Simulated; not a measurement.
# CdTe (F-43m): Ca in place of Cd

Aim: put Ca in place of Cd into a supercell of CdTe (F-43m) with 54 atoms, relax the atoms and find what it costs and how the neighbours respond.

All numbers below are computed with an electronic-structure code (DFT PBE, scalar-relativistic, plane waves, PAW).

2 further runs of the same task are left out: 1 that didn't finish, 1 set aside as unsound or not needed. Runs told in other sessions of the task aren't counted.

## (1) The starting structure

The cell holds 54 atoms (CaCd26Te27): a = 14.043 Å, b = 14.043 Å, c = 14.043 Å, α = 60.00°, β = 60.00°, γ = 60.00°.

The coordinates of this cell stand in the input of its own run.

The host was relaxed before at PBE: a = 6.620 Å, b = 6.620 Å, c = 6.620 Å, α = 90.00°, β = 90.00°, γ = 90.00° (conventional cell), 36.265 Å³/atom.

Places, in fractions of the supercell: Ca in place of Cd at (0.667, 0.667, 0.667). The start keeps the symmetry of the ideal site.

Earlier runs gave the host's free energy in this supercell, -411354.012 eV, the gap of its unit cell over the zone, 0.58 eV.

## (2) Charge 0, atoms relaxed

input.yaml reads:

```yaml
crystal:
  lattice:
    - [0.0, -9.930060726, -9.930060726]
    - [-9.930060726, -9.930060726, 0.0]
    - [-9.930060726, 0.0, -9.930060726]
  atoms:
    - { symbol: Ca, position: [0.6666666667, 0.6666666667, 0.6666666667] }
    - { symbol: Cd, position: [0.6666666667, 0.3333333333, 0.6666666667] }
    - { symbol: Cd, position: [0.6666666667, 0.0, 0.6666666667] }
    - { symbol: Cd, position: [0.6666666667, 0.6666666667, 0.3333333333] }
    - { symbol: Cd, position: [0.6666666667, 0.3333333333, 0.3333333333] }
    - { symbol: Cd, position: [0.6666666667, 0.0, 0.3333333333] }
    - { symbol: Cd, position: [0.6666666667, 0.6666666667, 0.0] }
    - { symbol: Cd, position: [0.6666666667, 0.3333333333, 0.0] }
    - { symbol: Cd, position: [0.6666666667, 0.0, 0.0] }
    - { symbol: Cd, position: [0.3333333333, 0.6666666667, 0.6666666667] }
    - { symbol: Cd, position: [0.3333333333, 0.3333333333, 0.6666666667] }
    - { symbol: Cd, position: [0.3333333333, 0.0, 0.6666666667] }
    - { symbol: Cd, position: [0.3333333333, 0.6666666667, 0.3333333333] }
    - { symbol: Cd, position: [0.3333333333, 0.3333333333, 0.3333333333] }
    - { symbol: Cd, position: [0.3333333333, 0.0, 0.3333333333] }
    - { symbol: Cd, position: [0.3333333333, 0.6666666667, 0.0] }
    - { symbol: Cd, position: [0.3333333333, 0.3333333333, 0.0] }
    - { symbol: Cd, position: [0.3333333333, 0.0, 0.0] }
    - { symbol: Cd, position: [0.0, 0.6666666667, 0.6666666667] }
    - { symbol: Cd, position: [0.0, 0.3333333333, 0.6666666667] }
    - { symbol: Cd, position: [0.0, 0.0, 0.6666666667] }
    - { symbol: Cd, position: [0.0, 0.6666666667, 0.3333333333] }
    - { symbol: Cd, position: [0.0, 0.3333333333, 0.3333333333] }
    - { symbol: Cd, position: [0.0, 0.0, 0.3333333333] }
    - { symbol: Cd, position: [0.0, 0.6666666667, 0.0] }
    - { symbol: Cd, position: [0.0, 0.3333333333, 0.0] }
    - { symbol: Cd, position: [0.0, 0.0, 0.0] }
    - { symbol: Te, position: [0.5833333333, 0.5833333333, 0.5833333333] }
    - { symbol: Te, position: [0.5833333333, 0.25, 0.5833333333] }
    - { symbol: Te, position: [0.5833333333, 0.9166666667, 0.5833333333] }
    - { symbol: Te, position: [0.5833333333, 0.5833333333, 0.25] }
    - { symbol: Te, position: [0.5833333333, 0.25, 0.25] }
    - { symbol: Te, position: [0.5833333333, 0.9166666667, 0.25] }
    - { symbol: Te, position: [0.5833333333, 0.5833333333, 0.9166666667] }
    - { symbol: Te, position: [0.5833333333, 0.25, 0.9166666667] }
    - { symbol: Te, position: [0.5833333333, 0.9166666667, 0.9166666667] }
    - { symbol: Te, position: [0.25, 0.5833333333, 0.5833333333] }
    - { symbol: Te, position: [0.25, 0.25, 0.5833333333] }
    - { symbol: Te, position: [0.25, 0.9166666667, 0.5833333333] }
    - { symbol: Te, position: [0.25, 0.5833333333, 0.25] }
    - { symbol: Te, position: [0.25, 0.25, 0.25] }
    - { symbol: Te, position: [0.25, 0.9166666667, 0.25] }
    - { symbol: Te, position: [0.25, 0.5833333333, 0.9166666667] }
    - { symbol: Te, position: [0.25, 0.25, 0.9166666667] }
    - { symbol: Te, position: [0.25, 0.9166666667, 0.9166666667] }
    - { symbol: Te, position: [0.9166666667, 0.5833333333, 0.5833333333] }
    - { symbol: Te, position: [0.9166666667, 0.25, 0.5833333333] }
    - { symbol: Te, position: [0.9166666667, 0.9166666667, 0.5833333333] }
    - { symbol: Te, position: [0.9166666667, 0.5833333333, 0.25] }
    - { symbol: Te, position: [0.9166666667, 0.25, 0.25] }
    - { symbol: Te, position: [0.9166666667, 0.9166666667, 0.25] }
    - { symbol: Te, position: [0.9166666667, 0.5833333333, 0.9166666667] }
    - { symbol: Te, position: [0.9166666667, 0.25, 0.9166666667] }
    - { symbol: Te, position: [0.9166666667, 0.9166666667, 0.9166666667] }
  host:
    lattice:
      - [0.0, 3.310020242, 3.310020242]
      - [3.310020242, 0.0, 3.310020242]
      - [3.310020242, 3.310020242, 0.0]
    atoms:
      - { symbol: Cd, position: [0.0, 0.0, 0.0] }
      - { symbol: Te, position: [0.25, 0.25, 0.25] }
basis:
  ecutwfc: 420
  xc_grid: 2
kpoints:
  mp_grid: { grid: [2, 2, 2], shift: [0.0, 0.0, 0.0] }
hamiltonian:
  xc: pbe
scf:
  occupations: { method: gaussian, width: 0.02 }
output:
  forces: true
  stress: false
  eigenvalues: true
  charged_corrections: { defect_position: [0.66666667, 0.66666667, 0.66666667] }
  write_density: true
  write_potential: true
  elf: true
  volumetric_format: npy
relax:
  adjacent_minimum: "off"
  f_tol: 0.03
  max_steps: 40
```

Command:

```
$ dft run input.yaml --threads 8 --pin off --max-ram 16384MiB --backend cpu --events-out ev --progress --plain --runs-dir out
```

Standard output (excerpt; [...] marks lines left out):

```text
Warning: RAYON_NUM_THREADS=8 ignored (pool sized by the plan → 8); use --threads N
[...]
Pseudopotentials: kind: paw
Pseudopotential: Ca, paw, valence charge 10, recommended cutoff 420 eV (normal), Ca.paw
Pseudopotential: Cd, paw, valence charge 20, recommended cutoff 420 eV (normal), Cd.paw
Pseudopotential: Te, paw, valence charge 16, recommended cutoff 420 eV (normal), Te.paw
Functional definition: PBE
[...]
Crystal: 54 atoms, lattice volume = 1958.329 Å³
Basis set: ecut = 420 eV, 38421 PW (Γ), exchange–correlation on 192×192×192 points (8 copies of the dense FFT grid, shifted against one another)
Bands: 578, of which v1, the nominal top of the filled ones, is band 481 counted from 1 (480 counted from 0)
[...]
relax step   4: F+E_penalty+E_count = -404918.09481640 eV  Δ(F+E_penalty+E_count) = -5.697e-7 eV  max|allowed force component| = 1.983e-2 eV/Å  Δτ_max = 0.0000 Å  (4 SCF iters, accepted)
SCF converged after 4 iterations
Free energy (F): -404918.094816 eV
[...]
E sigma→0 (E₀):  -404918.094816 eV
Fermi energy:    6.874434 eV
[...]
--- Forces (eV/Å), atoms counted from 1 ---
  atom   1  Ca     0.00000000     0.00000000     0.00000000
  atom   2  Cd    -0.00820870    -0.00820870     0.00943981
  atom   3  Cd     0.00820870     0.00820870     0.00943981
  atom   4  Cd    -0.00820870     0.00943981    -0.00820870
  atom   5  Cd     0.00716818    -0.00716818    -0.00716818
  atom   6  Cd    -0.00943981     0.00820870    -0.00820870
  atom   7  Cd     0.00820870     0.00943981     0.00820870
  atom   8  Cd    -0.00943981    -0.00820870     0.00820870
[...]
--- Band table (eV) ---
```

(Part 1 of 3 ends here.)

Run times: 4 of the runs behind this (inputs of 2 to 54 atoms) took 1.4 s to 3.8 min of wall time each, on 8 threads of Arm Neoverse V2. Of these: PBE cell relaxation (2 atoms), 1.5 s; PBE single point (54 atoms), 37 s; PBE relaxation (54 atoms), 3.8 min. This isn't a like-for-like benchmark. The machines were shared, so the times are rough. The program was a development build.
